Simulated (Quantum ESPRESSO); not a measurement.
A calculation with Quantum ESPRESSO 7.5 of CuPd (Skaergaardite) (ASE script, structure from a CIF):

File run.py:

```python
import numpy as np
from ase.calculators.espresso import Espresso, EspressoProfile
import spglib
from ase import Atoms
from ase.io import read

atoms = read('CuPd.cif')
cell, pos, num = spglib.standardize_cell((atoms.cell[:], atoms.get_scaled_positions(), atoms.numbers), to_primitive=True, symprec=1e-4)
atoms = Atoms(numbers=num, cell=cell, scaled_positions=pos, pbc=True)

input_data = {
    'control': {'calculation': 'scf', 'prefix': 'pwscf', 'outdir': './tmp', 'tprnfor': True, 'tstress': True, 'disk_io': 'nowf'},
    'system': {'ecutwfc': 56.0, 'ecutrho': 448.0, 'nbnd': 25, 'occupations': 'smearing', 'smearing': 'fd', 'degauss': 0.00367493},
    'electrons': {'conv_thr': 4e-10, 'electron_maxstep': 120, 'mixing_beta': 0.5},
}
pseudopotentials = {'Cu': 'cu_pbesol_v1.2.uspp.F.UPF', 'Pd': 'pd_pbesol_v1.4.uspp.F.UPF'}
profile = EspressoProfile(command='mpirun -n 2 pw.x -nk 2', pseudo_dir='pseudo')
dft = Espresso(profile=profile, input_data=input_data, pseudopotentials=pseudopotentials, kpts=(9, 9, 9), koffset=(0, 0, 0))
atoms.calc = dft

print(f'energy {atoms.get_potential_energy():.8f} eV')
print('forces (eV/A)')
print(np.round(atoms.get_forces(), 6))
print('stress (eV/A^3, Voigt)')
print(np.round(atoms.get_stress(), 8))
print(f'Fermi level {dft.get_fermi_level():.4f} eV')
```

The input CuPd.cif:

```cif
data_CuPd
_cell_length_a 2.98800000
_cell_length_b 2.98800000
_cell_length_c 2.98800000
_cell_angle_alpha 90.00000000
_cell_angle_beta 90.00000000
_cell_angle_gamma 90.00000000
_space_group_name_H-M_alt 'Pm-3m'
_space_group_name_Hall '-P 4 2 3'
_space_group_IT_number 221
loop_
_space_group_symop_operation_xyz
'x,y,z'
'-x,-y,-z'
'-y,x,z'
'y,-x,-z'
'-x,-y,z'
'x,y,-z'
'y,-x,z'
'-y,x,-z'
'x,-y,-z'
'-x,y,z'
'-y,-x,-z'
'y,x,z'
'-x,y,-z'
'x,-y,z'
'y,x,-z'
'-y,-x,z'
'z,x,y'
'-z,-x,-y'
'z,-y,x'
'-z,y,-x'
'z,-x,-y'
'-z,x,y'
'z,y,-x'
'-z,-y,x'
'-z,x,-y'
'z,-x,y'
'-z,-y,-x'
'z,y,x'
'-z,-x,y'
'z,x,-y'
'-z,y,x'
'z,-y,-x'
'y,z,x'
'-y,-z,-x'
'x,z,-y'
'-x,-z,y'
'-y,z,-x'
'y,-z,x'
'-x,z,y'
'x,-z,-y'
'-y,-z,x'
'y,z,-x'
'-x,-z,-y'
'x,z,y'
'y,-z,-x'
'-y,z,x'
'x,-z,y'
'-x,z,-y'
loop_
_atom_site_label
_atom_site_type_symbol
_atom_site_symmetry_multiplicity
_atom_site_Wyckoff_symbol
_atom_site_fract_x
_atom_site_fract_y
_atom_site_fract_z
_atom_site_occupancy
Pd1 Pd 1 b 0.5000000000 0.5000000000 0.5000000000 1
Cu1 Cu 1 a 0.0000000000 0.0000000000 0.0000000000 1
```

Potentials or basis: GBRV 1.5 PBEsol.

Command:

```console
$ OMP_NUM_THREADS=1 python run.py
```

Question: Write the same calculation in another form: native input, structure typed inline.

Answer: As run:

pw.in

```
&CONTROL
  calculation = 'scf'
  prefix = 'pwscf'
  outdir = './tmp'
  pseudo_dir = './pseudo'
  tprnfor = .true.
  tstress = .true.
  disk_io = 'low'
/
&SYSTEM
  ibrav = 0
  nat = 2
  ntyp = 2
  ecutwfc = 56
  ecutrho = 448
  nbnd = 25
  occupations = 'smearing'
  smearing = 'fd'
  degauss = 0.00367493
/
&ELECTRONS
  conv_thr = 4d-10
  electron_maxstep = 120
  mixing_beta = 0.5
/
ATOMIC_SPECIES
Pd   106.4200 pd_pbesol_v1.4.uspp.F.UPF
Cu    63.5460 cu_pbesol_v1.2.uspp.F.UPF
CELL_PARAMETERS angstrom
   2.9880000000    0.0000000000    0.0000000000
   0.0000000000    2.9880000000    0.0000000000
   0.0000000000    0.0000000000    2.9880000000
ATOMIC_POSITIONS crystal
Pd     0.5000000000    0.5000000000    0.5000000000
Cu     0.0000000000    0.0000000000    0.0000000000
K_POINTS automatic
9 9 9 0 0 0
```

The input pp_density.in:

```
&INPUTPP
  prefix = 'pwscf'
  outdir = './tmp'
  filplot = 'density.dat'
  plot_num = 0
/
&PLOT
  nfile = 1
  filepp(1) = 'density.dat'
  iflag = 3
  output_format = 6
  fileout = 'density.cube'
/
```

pp_potential.in

```
&INPUTPP
  prefix = 'pwscf'
  outdir = './tmp'
  filplot = 'potential.dat'
  plot_num = 11
/
&PLOT
  nfile = 1
  filepp(1) = 'potential.dat'
  iflag = 3
  output_format = 6
  fileout = 'potential.cube'
/
```

Potentials or basis: GBRV 1.5 PBEsol.

Launch:

```bash
$ OMP_NUM_THREADS=1 mpirun -n 2 pw.x -nk 2 -in pw.in > pw.out
$ OMP_NUM_THREADS=1 mpirun -n 1 pp.x -in pp_density.in > pp_density.out
$ OMP_NUM_THREADS=1 mpirun -n 1 pp.x -in pp_potential.in > pp_potential.out
```

Both were run:

|  | ASE script, structure from a CIF | native input, structure typed inline |
| --- | --- | --- |
| Pressure | -4.3 GPa | -4.3 GPa |
| Band gap on the k mesh | none (metal or under the smearing width) | none (metal or under the smearing width) |

Keys that steer only the numerical path or the files written may differ.

Run times: of two timed runs behind this (PBEsol single point; inputs of 2 atoms), the shorter needed 13 s of wall time and the longer 15 s, on 2 MPI ranks of Arm Neoverse V2. The hosts were shared with other jobs.
